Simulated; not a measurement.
# CsGeBr3 (R3m): relaxation of cell and atoms with PBEsol

Aim: the relaxation of cell and atoms of CsGeBr3 with PBEsol.

Everything below comes from runs of the program. Logs are shortened: lines on timing, memory, paths and dates and some standing lists are left out, and cuts for length are marked.

### Step 1. Starting point

The structure is trigonal, space group R3m (No. 160). The conventional cell has a = 7.939 Å, b = 7.939 Å, c = 10.005 Å, α = 90.00°, β = 90.00°, γ = 120.00°. Around Cs (site symmetry 3m) lie 12 Br at 3.97 to 4.09 Å. Around Br (site symmetry m) lie 1 Ge at 2.55 Å. Around Ge (site symmetry 3m) lie 3 Br at 2.55 Å.

The cell comes from a database or a generator and needn't be the stable form of this composition.

### Step 2. Relaxation of cell and atoms, PBEsol

input.yaml

```yaml
crystal:
  lattice:
    - [3.9692828316, 2.2916665113, 3.3349688208]
    - [-3.9692828316, 2.2916665113, 3.3349688208]
    - [0.0, -4.5833330226, 3.3349688208]
  atoms:
    - { symbol: Cs, position: [0.00130404, 0.00130404, 0.00130404] }
    - { symbol: Br, position: [0.50547246, 0.02866813, 0.50547246] }
    - { symbol: Br, position: [0.50547246, 0.50547246, 0.02866813] }
    - { symbol: Br, position: [0.02866813, 0.50547246, 0.50547246] }
    - { symbol: Ge, position: [0.47708291, 0.47708291, 0.47708291] }
hamiltonian:
  xc: pbesol
  pseudopotentials: { kind: paw }
kpoints:
  mp_grid: { grid: [5, 5, 5] }
scf:
  occupations: { method: fermi_dirac, width: 0.05 }
output:
  forces: true
  stress: true
  eigenvalues: true
relax:
  f_tol: 0.01
  max_steps: 40
  cell: { stress_tol: 0.05 }
```

Potentials or basis: built-in PAW.

Run with:

```console
$ dft run input.yaml --threads 2 --pin off --max-ram 5632MiB --backend cpu --events-out ev --progress --plain --runs-dir out
```

What it wrote:

```text
Warning: RAYON_NUM_THREADS=2 ignored (pool sized by the plan → 2); use --threads N
Engine: dft, aarch64-unknown-linux-gnu
Pseudopotentials: kind: paw
Pseudopotential: Cs, paw, valence charge 9, recommended cutoff 420 eV (normal), Cs.paw
Pseudopotential: Br, paw, valence charge 7, recommended cutoff 420 eV (normal), Br.paw
Pseudopotential: Ge, paw, valence charge 14, recommended cutoff 420 eV (normal), Ge.paw
Functional definition: PBEsol
  exchange = pbesol_x
  correlation = pbesol_c
Crystal: 5 atoms, lattice volume = 182.015 Å³
Basis set: ecut = 420 eV, 3569 PW (Γ), exchange–correlation on 80×80×80 points (8 copies of the dense FFT grid, shifted against one another)
Bands: 27, of which v1, the nominal top of the filled ones, is band 22 counted from 1 (21 counted from 0)
Symmetry: 6 space group operations
Space group: R3m (ITA 160), of the structure as read, at distance tolerance 5.7e-5 Å
k-points: 19 of 125 (time reversal used)
Non-local potential: Cs, projectors of the file, l = 0: 3, l = 1: 2, l = 2: 2, l = 3: 2
Non-local potential: Br, projectors of the file, l = 0: 2, l = 1: 2, l = 2: 2
Non-local potential: Ge, projectors of the file, l = 0: 2, l = 1: 2, l = 2: 3, l = 3: 1
PAW form: soft (Blöchl's): semilocal exchange-correlation on the pseudo side does not see the compensation charge
PAW frozen core: Cs, regenerated for the run's functional, and the local potential with it (the file was generated under x = pbe(κ = 0.804, μ = 0.2195149727645171), c = pbe(β = 0.06672455060314922))
PAW frozen core: Br, regenerated for the run's functional, and the local potential with it (the file was generated under x = pbe(κ = 0.804, μ = 0.2195149727645171), c = pbe(β = 0.06672455060314922))
PAW frozen core: Ge, regenerated for the run's functional, and the local potential with it (the file was generated under x = pbe(κ = 0.804, μ = 0.2195149727645171), c = pbe(β = 0.06672455060314922))
PAW one-centre angular grid: Cs, 194 points (default); XC on 64 Gauss nodes
PAW one-centre angular grid: Br, 110 points (default); XC on 64 Gauss nodes
PAW one-centre angular grid: Ge, 590 points (default); XC on 64 Gauss nodes
Initial density: superposition of atomic densities (neutral atoms: chi_scale 0, normalization atom), corrected by the library's trained network
Initial wavefunctions: pseudopotential atomic-orbital guess
Functional: x = pbesol(κ = 0.804, μ = 0.12345679012345678), c = pbesol(β = 0.046)
SCF iter   1: F=—  HF=-18054.297042 eV  |F-HF|=—  |Δ(HF+E_count)|=         —  Δρ=1.55e-3  dr2=6.52e-3  ethr=1.77e-3  ⟨swp⟩=7.8  Hψ=2539  notcnv=0
preconditioner: auto → Resta (q_TF=auto, 2.153 Å⁻¹)  ε∞=3.3  [insulator: Δε(μ)=2.175 eV  Ē_g=10.273 eV  σ=0.050 eV  W_gap=1.00  n_scr=26 (ndim 8)  ℏωp=15.6 eV  f_vac=0.040  D(μ)=0.00/eV (n_scr^D=0)  ε∞_Penn≈3.3]
SCF iter   2: F=—  HF=-18054.294654 eV  |F-HF|=—  |Δ(HF+E_count)|=   2.39e-3  Δρ=8.51e-4  dr2=1.69e-3  ethr=1.48e-5  ⟨swp⟩=2.0  Hψ=1092  notcnv=0  defer=4
SCF iter   3: F=—  HF=-18054.294822 eV  |F-HF|=—  |Δ(HF+E_count)|=   1.67e-4  Δρ=2.70e-4  dr2=1.51e-4  ethr=3.83e-6  ⟨swp⟩=2.8  Hψ=888  notcnv=0  defer=4
SCF iter   4: F=—  HF=-18054.294843 eV  |F-HF|=—  |Δ(HF+E_count)|=   2.14e-5  Δρ=8.87e-5  dr2=1.72e-5  ethr=3.43e-7  ⟨swp⟩=2.0  Hψ=897  notcnv=0  defer=4
[... 108 lines left out ...]
SCF converged after 5 iterations
Free energy (F): -18054.354890 eV
Harris-Foulkes:  -18054.354890 eV  (|F-HF|=5.09e-11)
Internal energy: -18054.354890 eV  (E = F + TS)
E sigma→0 (E₀):  -18054.354890 eV
Fermi energy:    5.151031 eV
--- Per-component energies (eV) ---
  E_band       = -291.297859
  E_kinetic    = 651.553415
  E_local      = -3941.646527  (includes V_loc(G=0)·N_el)
  E_nonlocal   = 657.530669
  E_hartree    = 1600.867163
  E_xc         = -1032.236957
  E_vxc        = -502.181249  (∫ρ·V_xc dr)
  E_paw        = -13564.990993  (= ΣΔE_a)
  E_vpaw       = -358.288785  (= ΣTr[D̂ρ^β])
  E_aug_tail   = 0.000279  (compensation charges beyond the density's cutoff)
  E_ewald      = -2426.770846
  E_core_change = 1.338907  (= ΣΔE_core)
  E_smearing   = -0.000000  (= −TS)
  E_closure    = 0.000000  (closes the sum)
  Σ components = -18054.354890   (vs F -18054.354890, Δ=0.00e0)
--- Forces (eV/Å), atoms counted from 1 ---
  atom   1  Cs    -0.00000000     0.00000000    -0.00181582
  atom   2  Br     0.00030187    -0.00017428    -0.00033827
  atom   3  Br    -0.00000000     0.00034856    -0.00033827
  atom   4  Br    -0.00030187    -0.00017428    -0.00033827
  atom   5  Ge     0.00000000    -0.00000000     0.00283099
  max |Σ_I F_I| component: 3.44e-7 eV/Å
--- Stress (GPa, compression-positive) ---
        0.004760       0.000000      -0.000000
        0.000000       0.004760       0.000000
       -0.000000       0.000000       0.008181
  P = ⅓ Tr σ = 0.0059 GPa (0.059 kbar)
--- Band table (eV; the first three rows and the last of 19) ---
  k-point 0: bands = ["-20.2338", "-20.2338", "-20.2188", "-20.2188", "-20.2152", "-16.4864", "-10.7529", "-9.9158", "-9.9158", "-3.3426", "-3.3426", "-3.3422", "-2.1569", "-0.4025", "-0.4025", "-0.2230", "2.2700", "2.2700", "2.3050", "2.5658", "2.5665", "2.5665", "7.8683", "8.5200", "8.5200", "9.0507", "9.1496"]
  k-point 1: bands = ["-20.2338", "-20.2333", "-20.2188", "-20.2188", "-20.2152", "-16.4849", "-10.6968", "-9.9843", "-9.9142", "-3.3272", "-3.3272", "-3.3183", "-2.6164", "-0.3760", "-0.3688", "0.5458", "2.1713", "2.1919", "2.2378", "2.4439", "2.4823", "2.5482", "8.3783", "8.8479", "8.9227", "9.0097", "9.2716"]
  k-point 2: bands = ["-20.2338", "-20.2325", "-20.2189", "-20.2188", "-20.2153", "-16.4825", "-10.5722", "-10.1291", "-9.9116", "-3.3019", "-3.3008", "-3.2861", "-3.0689", "-0.3311", "-0.3195", "1.3246", "2.0241", "2.0694", "2.1240", "2.3279", "2.3572", "2.9888", "7.0400", "9.3396", "9.6847", "9.7450", "9.7509"]
  k-point 18: bands = ["-20.2319", "-20.2319", "-20.2189", "-20.2189", "-20.2154", "-16.4769", "-10.2538", "-10.1464", "-10.1343", "-4.5463", "-3.4112", "-3.4101", "-3.3832", "1.2151", "1.3320", "1.3631", "1.6358", "1.6682", "2.8239", "2.8363", "2.9022", "4.1537", "6.1686", "6.2041", "6.6241", "9.5361", "9.9442"]
--- Relaxed structure (8 steps of the walk, 6 accepted, 1 SCFs on fresh bases) ---
  F+E_penalty+E_count = -18054.35489034 eV   max|allowed force component| = 2.831e-3 eV/Å   (the final SCF, on the basis selected at the relaxed cell)
  cell:  # Å, volume = 165.1066 Å³
    - [3.8690887284987037, 2.2338194189172738, 3.183878571077214]
    - [-3.8690887284987037, 2.2338194189172738, 3.183878571077214]
    - [-4.425296407847127e-18, -4.467638837834547, 3.183878571077214]
  atoms:
    - { symbol: Cs, position: [0.003988161005798452, 0.003988161005798452, 0.003988161005798452] }
    - { symbol: Br, position: [0.5055925259676133, 0.01248724287955233, 0.5055925259676131] }
    - { symbol: Br, position: [0.5055925259676132, 0.5055925259676132, 0.012487242879552274] }
    - { symbol: Br, position: [0.01248724287955233, 0.5055925259676133, 0.5055925259676131] }
    - { symbol: Ge, position: [0.49033954417942305, 0.49033954417942305, 0.49033954417942294] }
```

It took 59 s on 2 threads of Arm Neoverse V1, shared host; peak memory 0.44 GiB.

Results:

```yaml
Free_energy: -18054.3549 eV
Relaxed_volume: 33.02 Å³/atom
Relaxed_cell: a = 5.486 Å, b = 5.486 Å, c = 5.486 Å, α = 89.70°, β = 89.70°, γ = 89.70°
Space_group_after_relaxing_to_0.05_Å: R3m (No. 160)
Energy_gained_by_relaxing: 12.0 meV/atom
Ionic_steps: 7
Pressure_after_relaxing: 0.0 GPa
Band_gap_on_the_k_mesh: 2.01 eV, direct
```

Forces on the atoms (eV/Å):
```
Cs   0.000  0.000 -0.002
Br   0.000  0.000  0.000
Br   0.000  0.000  0.000
Br   0.000  0.000  0.000
Ge   0.000  0.000  0.003
```

Step by step:
```tsv
step	energy change (eV)	largest force (eV/Å)	volume (Å³)
1	0.0000	0.1440	182.01
2	-0.0285	0.1463	176.39
3	-0.0569	0.0449	168.72
4	-0.0609	0.0068	165.93
5	-0.0613	0.0020	165.54
6	-0.0614	0.0027	165.11
7	-0.0600	0.0028	165.11
```

Final structure:
```xyz
5
Lattice="3.8691 2.2338 3.1839 -3.8691 2.2338 3.1839 0.0000 -4.4676 3.1839" Properties=species:S:1:pos:R:3 pbc="T T T"
Cs    0.0000    0.0000    0.0381
Br    1.9079   -1.1015    3.2592
Br    0.0000    2.2030    3.2592
Br   -1.9079   -1.1015    3.2592
Ge    0.0000    0.0000    4.6835
```

Caveat: odd divisions of the mesh miss points on the zone boundary, where band edges often lie, so the gap on the mesh can be too wide; the plane-wave basis is chosen anew once the cell has moved, so the energies of steps on either side of that aren't comparable; spin-orbit coupling is left out, which moves the levels of the heavy elements; the PAW data sets come from PBE, with cores solved anew for the run's functional, which leaves a small shift of forces and pressure. A k mesh can miss the band edges.

### Step 3. For comparison

An earlier run on the cell as given: functional PBEsol; potentials or basis built-in PAW; cutoff 420 eV (not typed: the program's choice for these potentials); k mesh 5 × 5 × 5; occupations fermi-dirac, width 0.05 eV; no spin polarisation.

- Pressure: -0.7 GPa
- Largest force: 0.144 eV/Å
- Band gap on the k mesh: 2.18 eV, direct
